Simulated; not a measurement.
# ZnNi under strain

The calculation used DFT PBE, scalar-relativistic, plane waves, PAW. Run with 420 eV cutoff, 16×16×12 k-mesh, Gaussian smearing of 0.10 eV, no spin polarisation.

Starting point, cell and atoms relaxed:

```
Zn Ni
1.0
     2.71344    0.00000    0.00000
     0.00000    2.71344    0.00000
     0.00000    0.00000    3.27957
Zn Ni
1 1
Direct
  0.50000 0.50000 0.50000
  0.00000 0.00000 0.00000
```

Deformation: uniaxial strain along c, with the lengths of a and b and the atoms relaxed and the angles held, all within the symmetry that the strain leaves. Energies are extrapolated to zero smearing.

(1) Give the structure at -1.0 %.

## Answers

(1)
```
Zn Ni
1.0
     2.72523    0.00000    0.00000
     0.00000    2.72523    0.00000
     0.00000    0.00000    3.24678
Zn Ni
1 1
Direct
  0.50000 0.50000 0.50000
  0.00000 0.00000 0.00000
```
Space group P4/mmm (123), 0.2 meV/atom over the relaxed crystal.

Wall time of the runs with 2 atoms in the input, where recorded: PBE single point, 7.3 s; PBE cell relaxation (6 runs), 35 to 40 s each. They ran on one thread (processor not recorded). Each time covers all that its run computed. The program was a development build.
